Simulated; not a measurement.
# Ti3Nb (I4/mmm): equation of state

Aim: energy against volume of Ti3Nb in PBEsol, for its equilibrium volume and stiffness.

Everything below comes from runs of the program. Logs are shortened: lines on timing, memory, paths and dates and some standing lists are left out, and cuts for length are marked.

**1. Starting point**

Symmetry: I4/mmm, No. 139, tetragonal system. Conventional cell: a = 3.955 Å, b = 3.955 Å, c = 8.983 Å, α = 90.00°, β = 90.00°, γ = 90.00°. Nb (site symmetry 4/mmm) has 12 Ti at 2.80 to 2.99 Å as nearest neighbours. Ti (site symmetry 4/mmm) is surrounded by 4 Nb at 2.80 Å and 8 Ti at 2.99 Å. Ti (site symmetry -4m2) is surrounded by 8 Ti at 2.80 to 2.99 Å and 4 Nb at 2.99 Å.

The cell comes from a database or a generator and needn't be the stable form of this composition.

**2. Equation of state, PBEsol**

Potentials or basis: all-electron LAPW, scalar-relativistic.

No new run: the results of the series are fitted here.

What came out:

```yaml
Equilibrium_volume: 16.85 Å³/atom
Bulk_modulus_at_fixed_shape_and_positions: 131 GPa
Pressure_derivative_of_the_bulk_modulus: 3.6
```

Energy against volume, from the lowest point:
| volume (Å³/atom) | energy (meV/atom) |
| --- | --- |
| 16.511 | 2.90 |
| 16.863 | 0.00 |
| 17.214 | 3.07 |
| 17.565 | 11.58 |
| 17.917 | 25.04 |
| 18.268 | 43.00 |
| 18.619 | 65.04 |

Caveat: the cell was scaled at fixed shape and fractional positions, which overstates the stiffness of a crystal with free parameters, most of all of layers and chains.

The PBEsol equation of state behind this (4 atoms in its input) took 3.8 min (wall time) on 2 threads of Arm Neoverse V1. The host was shared with other jobs. The program was a development build.
